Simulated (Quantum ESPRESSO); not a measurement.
**TlBr: dielectric tensor and Born charges under several settings**

```xyz
2
Lattice="3.9800 0.0000 0.0000 0.0000 3.9800 0.0000 0.0000 0.0000 3.9800" Properties=species:S:1:pos:R:3 pbc="T T T"
Tl    0.0000    0.0000    0.0000
Br    1.9900    1.9900    1.9900
```

All runs used Quantum ESPRESSO 7.5; k mesh 6 × 6 × 6, shifted; given cell; no spin polarisation; cutoff 844 eV; occupations smeared at first, fixed for the response.

```csv
level,potentials,pressure (GPa),ε∞ (diagonal),Born charge of atom 1 (e)
LDA,PseudoDojo 0.4.1 SR LDA standard,-2.8,6.29,2.12
PBE,PseudoDojo 0.4.1 SR PBE standard,1.2,5.99,2.10
PBEsol,PseudoDojo 0.4.1 SR PBEsol standard,-1.2,6.20,2.11
WC,PseudoDojo 0.4.1 SR PBE standard,-1.3,6.24,2.11
BLYP,PseudoDojo 0.4.1 SR PBE standard,3.6,5.79,2.08
AM05,PseudoDojo 0.4.1 SR PBE standard,?,?,?
```

Task: What stands in the row left open?

Result: Pressure -0.2 GPa; ε∞ 6.08; Born charge of atom 1 2.11 e.

Caveats: the potentials were made for another functional, which shifts forces and pressure (some runs); the cell is more than 3 GPa from zero pressure, which shifts response properties (some runs).

For the row left open. Caveat: the potentials were made for another functional, which shifts forces and pressure.

Time and hardware: 6 timed runs behind this (inputs of 2 atoms) took 2.5 to 3 min of wall time each (median 2.6 min), on one thread of Intel Xeon at 2.5 GHz (Skylake/Cascade Lake). The hosts were shared, so the times are rough.
